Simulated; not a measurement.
Starting structure, InCH3 put at a hollow B-N site (BN, P6_3/mmc (No. 194), (0 0 1) face):

```xyz
29
Lattice="5.0129 0.0000 0.0000 -2.5064 4.3413 0.0000 0.0000 0.0000 28.1765" Properties=species:S:1:pos:R:3 pbc="T T T"
B     0.0000    1.4471    8.5000
B    -1.2532    3.6177    8.5000
B     2.5064    1.4471    8.5000
B     1.2532    3.6177    8.5000
N     1.2532    0.7235    8.5000
N     0.0000    2.8942    8.5000
N     3.7597    0.7235    8.5000
N     2.5064    2.8942    8.5000
B     1.2532    0.7235   11.8084
B     0.0000    2.8942   11.8084
B     3.7597    0.7235   11.8084
B     2.5064    2.8942   11.8084
N     0.0000    1.4471   11.8084
N    -1.2532    3.6177   11.8084
N     2.5064    1.4471   11.8084
N     1.2532    3.6177   11.8084
B     0.0000    1.4471   15.1168
B    -1.2532    3.6177   15.1168
B     2.5064    1.4471   15.1168
B     1.2532    3.6177   15.1168
N     1.2532    0.7235   15.1168
N     0.0000    2.8942   15.1168
N     3.7597    0.7235   15.1168
N     2.5064    2.8942   15.1168
In    2.5064    4.3413   16.8568
C     2.5064    4.3413   19.0568
H     1.4788    4.3927   19.4165
H     2.9757    3.4256   19.4165
H     3.0648    5.2055   19.4165
```

Theory: DFT PBE+D3(BJ), scalar-relativistic, plane waves, PAW. Plane waves to 420 eV, a k mesh through Γ of 6×6×1 on the computed 29-atom cell and Gaussian smearing (0.05 eV); no spin polarisation. A dipole correction removes the field between periodic images along c.

Atoms 1, 2, 3, 4, 5, 6, 7, 8 (counted from 1) are held. The cell is fixed. Force threshold 0.03 eV/Å.

Task: Where does it end?

Result: The energy falls by 5.020 eV in 17 steps, to:

```
CELL_PARAMETERS angstrom
5.01288 0.00000 0.00000
-2.50644 4.34128 0.00000
0.00000 0.00000 28.17655
ATOMIC_POSITIONS crystal
B 0.16667 0.33333 0.30167
B 0.16667 0.83333 0.30167
B 0.66667 0.33333 0.30167
B 0.66667 0.83333 0.30167
N 0.33333 0.16667 0.30167
N 0.33333 0.66667 0.30167
N 0.83333 0.16667 0.30167
N 0.83333 0.66667 0.30167
B 0.33333 0.16667 0.42002
B 0.33333 0.66667 0.41999
B 0.83333 0.16667 0.42002
B 0.83333 0.66667 0.42002
N 0.16667 0.33334 0.42001
N 0.16667 0.83333 0.42001
N 0.66667 0.33333 0.42002
N 0.66666 0.83333 0.42001
B 0.16660 0.33321 0.53832
B 0.16660 0.83340 0.53832
B 0.66667 0.33333 0.53792
B 0.66679 0.83340 0.53832
N 0.33341 0.16671 0.53804
N 0.33333 0.66667 0.53869
N 0.83329 0.16671 0.53804
N 0.83329 0.66659 0.53804
In 0.00000 0.00000 0.66798
C 0.00000 0.00000 0.74776
H 0.79772 0.00518 0.76193
H 0.99482 0.79254 0.76193
H 0.20746 0.20228 0.76193
```

The end is the local minimum or symmetric point that this start leads to.

An atom lies near a switch of its D3 coefficient C6 between reference coordination numbers, so the dispersion energy changes steeply there and can make or shift the minimum.

Wall-clock times: PBE+D3(BJ) cell relaxation (4 atoms), 2.4 s; PBE+D3(BJ) relaxation (2 runs, 24 to 29 atoms), 9.8 s to 4.4 min each. They ran on 4 threads of various Arm Neoverse and Intel Xeon processors. Launch command of the longest: `dft run input.yaml --threads 4 --pin off --max-ram 10240MiB --backend cpu --events-out ev --progress --plain --runs-dir out`. The times give a sense of scale, and aren't a controlled comparison. The hosts were shared with other jobs. The program was a development build.
